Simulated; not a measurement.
The following input was run with an electronic-structure code.

```yaml
crystal:
  lattice:
    - [0.0, 4.2771658129, 4.2771658129]
    - [4.2771658129, 0.0, 4.2771658129]
    - [4.2771658129, 4.2771658129, 0.0]
  atoms:
    - { symbol: Rb, position: [0.25, 0.25, 0.25] }
    - { symbol: Rb, position: [0.75, 0.75, 0.75] }
    - { symbol: Te, position: [0.0, 0.0, 0.0] }
basis:
  ecutwfc: 500
kpoints:
  mp_grid: { grid: [6, 6, 6] }
hamiltonian:
  xc: r2scan
scf:
  occupations: { method: gaussian, width: 0.02 }
output:
  forces: true
  stress: true
  eigenvalues: true
```

Command:
```bash
dft run input.yaml --threads 1 --pin off --max-ram 1331MiB --backend cpu --events-out ev --progress --plain --runs-dir out
```

Method: DFT r2SCAN, scalar-relativistic, plane waves, PAW.

From the run's log, abridged:

```
Pseudopotentials: kind: paw
Pseudopotential: Rb, paw, valence charge 9, recommended cutoff 500 eV (meta_gga)
Pseudopotential: Te, paw, valence charge 16, recommended cutoff 500 eV (meta_gga)
Functional definition: r2SCAN
Crystal: 3 atoms, lattice volume = 156.494 Å³
Basis set: ecut = 500 eV, 3943 PW (Γ), exchange–correlation on 180×180×180 points (64 copies of the dense FFT grid, shifted against one another)
Bands: 21, of which v1, the nominal top of the filled ones, is band 17 counted from 1 (16 counted from 0)
Symmetry: 48 space group operations
Space group: Fm-3m (ITA 225), of the structure as read, at distance tolerance 5.4e-5 Å
k-points: 16 of 216
Initial density: superposition of atomic densities (neutral atoms: chi_scale 0, normalization atom), corrected by the library's trained network
Initial wavefunctions: pseudopotential atomic-orbital guess
Functional: x = r2scan, c = r2scan; τ floored in thin density (d = 2e-4 eV/Å³)
SCF iter   1: F=—  HF=-13554.417062 eV  |F-HF|=—  |Δ(HF+E_count)|=         —  Δρ=2.60e-3  dr2=7.70e-3  dr2_τ=2.12e-3  ethr=1.77e-3  ⟨swp⟩=7.6  Hψ=1829  notcnv=0
SCF iter   2: F=—  HF=-13554.438023 eV  |F-HF|=—  |Δ(HF+E_count)|=   2.10e-2  Δρ=1.67e-3  dr2=2.09e-3  dr2_τ=1.53e-4  ethr=2.26e-5  ⟨swp⟩=4.0  Hψ=842  notcnv=0
SCF iter   3: F=—  HF=-13554.438667 eV  |F-HF|=—  |Δ(HF+E_count)|=   6.43e-4  Δρ=2.93e-4  dr2=1.42e-4  dr2_τ=5.11e-5  ethr=6.16e-6  ⟨swp⟩=2.5  Hψ=683  notcnv=0
SCF iter   4: F=—  HF=-13554.438633 eV  |F-HF|=—  |Δ(HF+E_count)|=   3.38e-5  Δρ=1.10e-4  dr2=1.43e-5  dr2_τ=2.96e-6  ethr=4.18e-7  ⟨swp⟩=2.0  Hψ=608  notcnv=0
SCF iter   5: F=—  HF=-13554.438582 eV  |F-HF|=—  |Δ(HF+E_count)|=   5.04e-5  Δρ=4.60e-5  dr2=1.83e-6  dr2_τ=1.20e-6  ethr=4.19e-8  ⟨swp⟩=2.0  Hψ=611  notcnv=0
SCF iter   6: F=-13554.438583 eV  HF=-13554.438583 eV  |F-HF|=3.59e-8  |Δ(HF+E_count)|=   9.89e-7  Δρ=6.37e-6  dr2=6.24e-8  dr2_τ=1.19e-9  ethr=2.94e-10  ⟨swp⟩=5.9  Hψ=2072  notcnv=0
SCF 1 converged in 6 iterations: F = -13554.438583 eV  dr2 = 6.24e-8
SCF converged after 6 iterations
Free energy (F): -13554.438583 eV
Harris-Foulkes:  -13554.438583 eV  (|F-HF|=3.59e-8)
Internal energy: -13554.438583 eV  (E = F + TS)
E sigma→0 (E₀):  -13554.438583 eV
Fermi energy:    3.716638 eV
--- Per-component energies (eV) ---
  E_band       = -521.808900
  E_kinetic    = 567.080782
  E_local      = -3102.610754  (includes V_loc(G=0)·N_el)
  E_nonlocal   = 34.430851
  E_hartree    = 1419.140909
  E_xc         = -365.291734
  E_vxc        = -414.545418  (∫ρ·V_xc dr)
  E_paw        = -9956.806889  (= ΣΔE_a)
  E_vpaw       = -467.871685  (= ΣTr[D̂ρ^β])
  E_aug_tail   = -0.000037  (compensation charges beyond the density's cutoff)
  E_vtau       = 23.418010  (kinetic-family band-sum trace: ∫τ·v_τ [+ j·A + Jᵃ·Aᵃ] dr)
  E_ewald      = -2150.372713
  E_core_change = -0.008999  (= ΣΔE_core)
  E_smearing   =  0.000000  (= −TS)
--- Forces (eV/Å), atoms counted from 1 ---
  atom   1  Rb     0.00000000     0.00000000     0.00000000
  atom   2  Rb     0.00000000     0.00000000     0.00000000
  atom   3  Te     0.00000000     0.00000000     0.00000000
--- Stress (GPa, compression-positive) ---
       -0.005592       0.000000       0.000000
        0.000000      -0.005592       0.000000
        0.000000       0.000000      -0.005592
  P = ⅓ Tr σ = -0.0056 GPa (-0.056 kbar)
--- Band table (eV; the first three rows and the last of 16) ---
  k-point 0: bands = ["-32.3810", "-32.3810", "-32.3810", "-32.3767", "-32.3767", "-24.8314", "-24.7948", "-8.4518", "-8.4518", "-8.4518", "-8.2817", "-8.2817", "-8.2817", "-6.2079", "2.3750", "2.3750", "2.3750", "4.8620", "7.3942", "7.3942", "9.4012"]
  k-point 1: bands = ["-32.3810", "-32.3810", "-32.3810", "-32.3767", "-32.3767", "-24.8289", "-24.7971", "-8.4491", "-8.4419", "-8.4419", "-8.3195", "-8.2945", "-8.2945", "-6.1567", "2.2320", "2.4050", "2.4050", "5.3340", "7.4230", "7.4230", "8.7675"]
  k-point 2: bands = ["-32.3810", "-32.3810", "-32.3810", "-32.3767", "-32.3767", "-24.8219", "-24.8036", "-8.4588", "-8.4140", "-8.4140", "-8.3740", "-8.3284", "-8.3284", "-6.0613", "2.0617", "2.4659", "2.4659", "6.2023", "7.5436", "7.5436", "7.7718"]
  k-point 15: bands = ["-32.3810", "-32.3810", "-32.3810", "-32.3767", "-32.3767", "-24.8156", "-24.8094", "-8.6231", "-8.5113", "-8.4392", "-8.3165", "-8.2478", "-8.2367", "-5.9717", "2.0299", "2.3818", "2.5631", "5.8863", "7.3636", "8.0462", "8.5407"]
```

Self-consistency was reached.

Time and hardware: the r2SCAN single point behind this (3 atoms in its input) took 3.8 s on one thread (processor not recorded). The program was a development build.
